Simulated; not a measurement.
# BaAg2S2: a line through an energy map

Aim: follow the energy of BaAg2S2 (P-3m1, No. 164; 5 atoms in the cell) along one coordinate, volume per atom, with the other held at c/a of the conventional cell = 1.518.

Method: DFT PBE, scalar-relativistic, plane waves, PAW.

2 further runs of the same task are left out: 2 set aside as unsound or not needed.

**1. The system as given**

It takes space group P-3m1 (No. 164, trigonal). Conventional cell: a = 4.407 Å, b = 4.407 Å, c = 7.248 Å, α = 90.00°, β = 90.00°, γ = 120.00°. Around Ba (site symmetry -3m) lie 6 S at 3.15 Å. Ag (site symmetry 3m) is surrounded by 4 S at 2.68 to 2.69 Å. S (site symmetry 3m) is surrounded by 4 Ag at 2.68 to 2.69 Å and 3 Ba at 3.15 Å.

Coordinates:

```
Ba Ag S
1.0
     4.40697    0.00000    0.00000
    -2.20349    3.81655    0.00000
     0.00000    0.00000    7.24816
Ba Ag S
1 2 2
Direct
  0.00000 0.00000 0.00000
  0.33333 0.66667 0.62588
  0.66667 0.33333 0.37412
  0.33333 0.66667 0.25559
  0.66667 0.33333 0.74441
```

It is the result of an earlier relaxation at this level (volume 24.38 Å³/atom; gap on the mesh: 0.92 eV).

**2. What is varied**

The energy is mapped over volume and the cell's shape.

First coordinate, volume per atom: 5 values from 20.48 to 28.28 Å³. Second coordinate, c/a of the conventional cell: 5 values from 1.518 to 1.782.

Nothing else is relaxed (fractional coordinates fixed). Energies count from the relaxed crystal. Points are written as (first, second).

**3. The run at (20.48 Å³, 1.518)**

Input file input.yaml:

```yaml
crystal:
  lattice:
    - [4.2707706837, 0.0, 0.0]
    - [-2.1353853419, 3.6985959058, 0.0]
    - [0.0, 0.0, 6.4830298978]
  atoms:
    - { symbol: Ba, position: [0.0, 0.0, 0.0] }
    - { symbol: Ag, position: [0.3333333333, 0.6666666667, 0.6258758059] }
    - { symbol: Ag, position: [0.6666666667, 0.3333333333, 0.3741241941] }
    - { symbol: S, position: [0.3333333333, 0.6666666667, 0.255587244] }
    - { symbol: S, position: [0.6666666667, 0.3333333333, 0.744412756] }
basis:
  ecutwfc: 420
kpoints:
  mp_grid: { grid: [9, 9, 4] }
hamiltonian:
  xc: pbe
scf:
  occupations: { method: gaussian, width: 0.05 }
output:
  forces: true
  stress: true
  eigenvalues: true
```

Started as:

```sh
$ dft run input.yaml --threads 1 --pin off --max-ram 2048MiB --backend cpu --events-out ev --progress --plain --runs-dir out
```

Standard output (excerpt; [...] marks lines left out):

```text
Warning: RAYON_NUM_THREADS=1 ignored (pool sized by the plan → 1); use --threads N
[...]
Pseudopotentials: kind: paw
Pseudopotential: Ba, paw, valence charge 10, recommended cutoff 420 eV (normal), Ba.paw
Pseudopotential: Ag, paw, valence charge 19, recommended cutoff 420 eV (normal), Ag.paw
Pseudopotential: S, paw, valence charge 6, recommended cutoff 420 eV (normal), S.paw
Functional definition: PBE
[...]
Crystal: 5 atoms, lattice volume = 102.405 Å³
Basis set: ecut = 420 eV, 1959 PW (Γ), exchange–correlation on 60×60×90 points (8 copies of the dense FFT grid, shifted against one another)
Bands: 36, of which v1, the nominal top of the filled ones, is band 30 counted from 1 (29 counted from 0)
Symmetry: 12 space group operations
Space group: P-3m1 (ITA 164), of the structure as read, at distance tolerance 4.7e-5 Å
k-points: 43 of 324
[...]
SCF iter   1: F=—  HF=-22938.364363 eV  |F-HF|=—  |Δ(HF+E_count)|=         —  Δρ=1.63e-3  dr2=2.99e-3  ethr=1.77e-3  ⟨swp⟩=7.8  Hψ=7047  notcnv=0
[...]
SCF iter   7: F=-22938.363792 eV  HF=-22938.363792 eV  |F-HF|=8.09e-9  |Δ(HF+E_count)|=   4.79e-8  Δρ=2.90e-6  dr2=1.25e-8  ethr=1.67e-10  ⟨swp⟩=7.0  Hψ=6448  notcnv=0
[...]
SCF converged after 7 iterations
Free energy (F): -22938.363792 eV
[...]
E sigma→0 (E₀):  -22938.363792 eV
Fermi energy:    12.310751 eV
[...]
--- Forces (eV/Å), atoms counted from 1 ---
  atom   1  Ba    -0.00000000     0.00000000     0.00000000
  atom   2  Ag     0.00000000     0.00000000     0.74561876
  atom   3  Ag    -0.00000000    -0.00000000    -0.74561876
  atom   4  S      0.00000000    -0.00000000    -0.92593785
  atom   5  S     -0.00000000     0.00000000     0.92593785
[...]
--- Stress (GPa, compression-positive) ---
       11.561567       0.000000       0.000000
        0.000000      11.561567       0.000000
        0.000000       0.000000      20.616667
  P = ⅓ Tr σ = 14.5799 GPa (145.799 kbar)
--- Band table (eV; the first three rows and the last of 43) ---
[...]
```

Run time: 8.8 s. Hardware: 1 thread of Arm Neoverse V1, shared host; peak memory 0.42 GiB.

On the map this point reads 176 meV/atom.

**4. Grid point (22.43 Å³, 1.518)**

input.yaml: that of step 3 with these lines changed.

```diff
@@ -2,5 +2,5 @@
   lattice:
-    - [4.2707706837, 0.0, 0.0]
-    - [-2.1353853419, 3.6985959058, 0.0]
-    - [0.0, 0.0, 6.4830298978]
+    - [4.4022234087, 0.0, 0.0]
+    - [-2.2011117044, 3.8124373051, 0.0]
+    - [0.0, 0.0, 6.6825751344]
   atoms:
```

Started as:

```sh
$ dft run input.yaml --threads 1 --pin off --max-ram 2048MiB --backend cpu --events-out ev --progress --plain --runs-dir out
```

Standard output (excerpt; [...] marks lines left out):

```text
Warning: RAYON_NUM_THREADS=1 ignored (pool sized by the plan → 1); use --threads N
[...]
[... 5 set-up lines as earlier in the session ...]
[...]
Crystal: 5 atoms, lattice volume = 112.155 Å³
Basis set: ecut = 420 eV, 2237 PW (Γ), exchange–correlation on 60×60×90 points (8 copies of the dense FFT grid, shifted against one another)
Bands: 36, of which v1, the nominal top of the filled ones, is band 30 counted from 1 (29 counted from 0)
[... 1 set-up line as earlier in the session ...]
Space group: P-3m1 (ITA 164), of the structure as read, at distance tolerance 4.8e-5 Å
k-points: 43 of 324
[...]
SCF iter   1: F=—  HF=-22938.966961 eV  |F-HF|=—  |Δ(HF+E_count)|=         —  Δρ=1.32e-3  dr2=2.26e-3  ethr=1.77e-3  ⟨swp⟩=7.9  Hψ=7126  notcnv=0
[...]
SCF iter   7: F=-22938.966951 eV  HF=-22938.966951 eV  |F-HF|=3.89e-9  |Δ(HF+E_count)|=   9.72e-8  Δρ=3.00e-6  dr2=1.59e-8  ethr=1.67e-10  ⟨swp⟩=7.2  Hψ=6708  notcnv=0
[...]
SCF converged after 7 iterations
Free energy (F): -22938.966951 eV
[...]
E sigma→0 (E₀):  -22938.966951 eV
Fermi energy:    10.708171 eV
[...]
--- Forces (eV/Å), atoms counted from 1 ---
  atom   1  Ba     0.00000000     0.00000000     0.00000000
  atom   2  Ag     0.00000000    -0.00000000     0.40424092
  atom   3  Ag    -0.00000000     0.00000000    -0.40424092
  atom   4  S      0.00000000     0.00000000    -0.55789058
  atom   5  S     -0.00000000    -0.00000000     0.55789058
[...]
--- Stress (GPa, compression-positive) ---
        3.789007      -0.000000      -0.000000
        0.000000       3.789007      -0.000000
       -0.000000      -0.000000      10.199113
  P = ⅓ Tr σ = 5.9257 GPa (59.257 kbar)
--- Band table (eV; the first three rows and the last of 43) ---
[...]
```

Run time: 10 s. Hardware: 1 thread of Arm Neoverse V1, shared host; peak memory 0.43 GiB.

That is 55 meV/atom from the zero.

**5. Point (24.38 Å³, 1.518)**

input.yaml: that of step 4 with these lines changed.

```diff
@@ -2,5 +2,5 @@
   lattice:
-    - [4.4022234087, 0.0, 0.0]
-    - [-2.2011117044, 3.8124373051, 0.0]
-    - [0.0, 0.0, 6.6825751344]
+    - [4.5263241047, 0.0, 0.0]
+    - [-2.2631620524, 3.9199116604, 0.0]
+    - [0.0, 0.0, 6.8709599909]
   atoms:
```

Started as:

```sh
$ dft run input.yaml --threads 1 --pin off --max-ram 2048MiB --backend cpu --events-out ev --progress --plain --runs-dir out
```

Standard output (excerpt; [...] marks lines left out):

```text
Warning: RAYON_NUM_THREADS=1 ignored (pool sized by the plan → 1); use --threads N
[...]
[... 5 set-up lines as earlier in the session ...]
[...]
Crystal: 5 atoms, lattice volume = 121.910 Å³
Basis set: ecut = 420 eV, 2393 PW (Γ), exchange–correlation on 64×64×96 points (8 copies of the dense FFT grid, shifted against one another)
Bands: 36, of which v1, the nominal top of the filled ones, is band 30 counted from 1 (29 counted from 0)
[... 1 set-up line as earlier in the session ...]
Space group: P-3m1 (ITA 164), of the structure as read, at distance tolerance 5.0e-5 Å
k-points: 43 of 324
[...]
SCF iter   1: F=—  HF=-22939.149619 eV  |F-HF|=—  |Δ(HF+E_count)|=         —  Δρ=1.25e-3  dr2=3.30e-3  ethr=1.77e-3  ⟨swp⟩=8.0  Hψ=7143  notcnv=0
[...]
SCF iter   7: F=-22939.150177 eV  HF=-22939.150177 eV  |F-HF|=1.67e-10  |Δ(HF+E_count)|=   6.65e-8  Δρ=1.96e-6  dr2=1.42e-8  ethr=1.67e-10  ⟨swp⟩=6.3  Hψ=6387  notcnv=0
[...]
SCF converged after 7 iterations
Free energy (F): -22939.150177 eV
[...]
E sigma→0 (E₀):  -22939.150177 eV
Fermi energy:    9.383083 eV
[...]
--- Forces (eV/Å), atoms counted from 1 ---
  atom   1  Ba     0.00000000     0.00000000     0.00000000
  atom   2  Ag     0.00000000    -0.00000000     0.16775870
  atom   3  Ag     0.00000000     0.00000000    -0.16775870
  atom   4  S     -0.00000000    -0.00000000    -0.31683615
  atom   5  S      0.00000000     0.00000000     0.31683615
[...]
--- Stress (GPa, compression-positive) ---
       -1.007801       0.000000       0.000000
        0.000000      -1.007801       0.000000
       -0.000000       0.000000       3.543870
  P = ⅓ Tr σ = 0.5094 GPa (5.094 kbar)
--- Band table (eV; the first three rows and the last of 43) ---
[...]
```

Wall time 11 s (1 thread of Arm Neoverse V1, shared host); peak memory 0.45 GiB.

On the map this point reads 18 meV/atom.

**6. Changing settings: pseudopotentials.kind paw, pseudopotentials.source jth, n_extra_bands 2, ecutwfc left out**

input.yaml: that of step 5 with these lines changed.

```diff
@@ -11,4 +11,2 @@
     - { symbol: S, position: [0.6666666667, 0.3333333333, 0.744412756] }
-basis:
-  ecutwfc: 420
 kpoints:
@@ -17,7 +15,9 @@
   xc: pbe
+  pseudopotentials: { kind: paw, source: jth }
 scf:
   occupations: { method: gaussian, width: 0.05 }
+  n_extra_bands: 2
 output:
   forces: true
+  eigenvalues: true
   stress: true
-  eigenvalues: true
```

Started as:

```sh
$ dft run input.yaml --threads 1 --pin off --max-ram 2048MiB --backend cpu --events-out ev --progress --plain --runs-dir out
```

Standard output (excerpt; [...] marks lines left out):

```text
Warning: <dir> the checks of this Ba dataset prove no rule for summing its radial tables, as where they were carried onto another mesh than they were made on, and Gregory's rule is taken, under which a leading mesh point left out moves its sums only by what lay on the interval it spanned. [...]
Warning: <dir> the checks of this Ag dataset prove no rule for summing its radial tables, as where they were carried onto another mesh than they were made on, and Gregory's rule is taken, under which a leading mesh point left out moves its sums only by what lay on the interval it spanned. [...]
Warning: <dir> the checks of this S dataset prove no rule for summing its radial tables, as where they were carried onto another mesh than they were made on, and Gregory's rule is taken, under which a leading mesh point left out moves its sums only by what lay on the interval it spanned. [...]
Warning: RAYON_NUM_THREADS=1 ignored (pool sized by the plan → 1); use --threads N
scf.n_extra_bands = 2 over 22 filled bands (N_el = 44.0): the run solves 24 bands
[...]
[... 1 set-up line as earlier in the session ...]
Pseudopotential: Ba, paw, valence charge 10, recommended cutoff 660 eV (normal), Ba.paw
Pseudopotential: Ag, paw, valence charge 11, recommended cutoff 1380 eV (normal), Ag.paw
[...]
[... 1 set-up line as earlier in the session ...]
[...]
Crystal: 5 atoms, lattice volume = 121.910 Å³
Basis set: ecut = 1380 eV, 14195 PW (Γ), exchange–correlation on 120×120×180 points (8 copies of the dense FFT grid, shifted against one another)
Bands: 24, of which v1, the nominal top of the filled ones, is band 22 counted from 1 (21 counted from 0)
[... 2 set-up lines as earlier in the session ...]
k-points: 43 of 324
[...]
SCF iter   1: F=—  HF=-17414.948809 eV  |F-HF|=—  |Δ(HF+E_count)|=         —  Δρ=6.08e-2  dr2=1.27e1  ethr=3.10e-3  ⟨swp⟩=8.8  Hψ=7323  notcnv=0
[...]
SCF iter  10: F=-17412.214211 eV  HF=-17412.214211 eV  |F-HF|=5.06e-9  |Δ(HF+E_count)|=   1.12e-7  Δρ=3.01e-6  dr2=1.69e-8  ethr=2.27e-10  ⟨swp⟩=9.8  Hψ=7034  notcnv=0
[...]
SCF converged after 10 iterations
Free energy (F): -17412.214211 eV
[...]
E sigma→0 (E₀):  -17412.214211 eV
Fermi energy:    8.373970 eV
[...]
--- Forces (eV/Å), atoms counted from 1 ---
  atom   1  Ba     0.00000000    -0.00000000     0.00000000
  atom   2  Ag    -0.00000000    -0.00000000     0.16790376
  atom   3  Ag     0.00000000     0.00000000    -0.16790376
  atom   4  S     -0.00000000    -0.00000000    -0.26933734
  atom   5  S      0.00000000     0.00000000     0.26933734
[...]
--- Stress (GPa, compression-positive) ---
       -0.615702      -0.000000       0.000000
        0.000000      -0.615702       0.000000
       -0.000000       0.000000       3.956431
  P = ⅓ Tr σ = 0.9083 GPa (9.083 kbar)
--- Band table (eV; the first three rows and the last of 43) ---
[... band rows left out ...]
[...]
```

Run time: 48 s. Hardware: 1 thread of Arm Neoverse V1, shared host; peak memory 0.98 GiB.

```
    run     ending   energy change  pressure (GPa)  gap (eV)  force (eV/Å)  cycles  time
 step 5  converged               -             0.5      0.91          0.32       7  11 s
variant  converged  not comparable             0.9      0.87          0.27      10  48 s
```

A change of potentials puts the total energy on another scale; the pressure goes from 0.5 to 0.9 GPa, the gap on the mesh goes from 0.91 to 0.87 eV and the largest force goes from 0.32 to 0.27 eV/Å. The cutoff changed too. Cost: 10 SCF cycles against 7, 48 s against 11 s.

(Part 1 of 2 ends here.)
